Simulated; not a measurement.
**NbSbO4: do the settings matter for the field gradients?**

Cell: a COD entry (perhaps calculated rather than measured), taken as it stands.

Space group Pna2_1 (No. 33); a = 5.5570, b = 4.9320, c = 11.7950 Å.

| site | Wyckoff | site symmetry | x | y | z |
| --- | --- | --- | --- | --- | --- |
| Nb | 4a | 1 | 0.1055 | 0.9917 | 0.0000 |
| Sb | 4a | 1 | 0.4745 | 0.0516 | 0.2484 |
| O9 | 4a | 1 | 0.3697 | 0.2767 | 0.9557 |
| O13 | 4a | 1 | 0.1779 | 0.8345 | 0.8495 |
| O17 | 4a | 1 | 0.4182 | 0.7888 | 0.0582 |
| O21 | 4a | 1 | 0.1529 | 0.1676 | 0.1603 |

One atom of each set is listed.

Reference run. All values are calculated (DFT, PBE, plane waves and PAW, scalar-relativistic, 420 eV cutoff, Γ-centred 4×4×2 k-points, Fermi–Dirac smearing 0.02 eV), not measured.

Problem. The input is changed as follows: `scf.eigensolver.kind`: not typed → davidson; `hamiltonian.dispersion`: not typed → d3bjatm; `kpoints.mp_grid.grid`: [4, 4, 2] → [2, 2, 1]. What happens to V_zz (10²¹ V/m²) and η?

Solution. 

```json
{"site": "Nb", "V_zz reference": "8.52", "η reference": "0.61", "V_zz changed": "8.44", "η changed": "0.68"}
{"site": "Sb", "V_zz reference": "-33.0", "η reference": "0.38", "V_zz changed": "-33.1", "η changed": "0.37"}
{"site": "O9", "V_zz reference": "1.97", "η reference": "0.44", "V_zz changed": "1.99", "η changed": "0.46"}
{"site": "O13", "V_zz reference": "6.12", "η reference": "0.87", "V_zz changed": "6.11", "η changed": "0.87"}
{"site": "O17", "V_zz reference": "-1.90", "η reference": "0.93", "V_zz changed": "-1.96", "η changed": "0.85"}
{"site": "O21", "V_zz reference": "-7.29", "η reference": "0.87", "V_zz changed": "-7.34", "η changed": "0.86"}
```

The largest change of V_zz is on Sb, from -33.0 to -33.1. The whole tensor moves most on Nb, by 0.30 along its most changed direction. In per cent, |V_zz| changes by -1 on Nb, 0 on Sb, 0 to +3 on O (all sites that start above 0.5). The dispersion term itself leaves the density as it is. SCF iterations: 9 and 9. In the changed run the k-mesh is coarser than the standard one, so its values aren't converged ones.

On the reference run: The calculated pressure of 7 GPa (PBE) comes partly from the unrelaxed atoms: it is 3.7 GPa once they are relaxed in the same cell. The largest force is 0.8 eV/Å, so the atoms aren't at the calculated equilibrium and relaxing them would move these values. Without spin–orbit coupling (the program notes it for Nb and Sb) the gradients can shift by some per cent, and by up to a factor of two, as the program warns. With these PAW files V_zz is typically within 2 to 3 % of all-electron values, but misses above 10 % occur on Sb.

Cost: 3 timed runs behind this (inputs of 24 atoms) took 21 s to 7.3 min of wall time each, on one thread of Arm Neoverse V2. Launch command: `dft run input.yaml --threads 1 --pin off --max-ram 3072MiB --backend cpu --events-out ev --progress --plain --runs-dir out`. The hosts were shared, so the times are rough. The program was a development build.
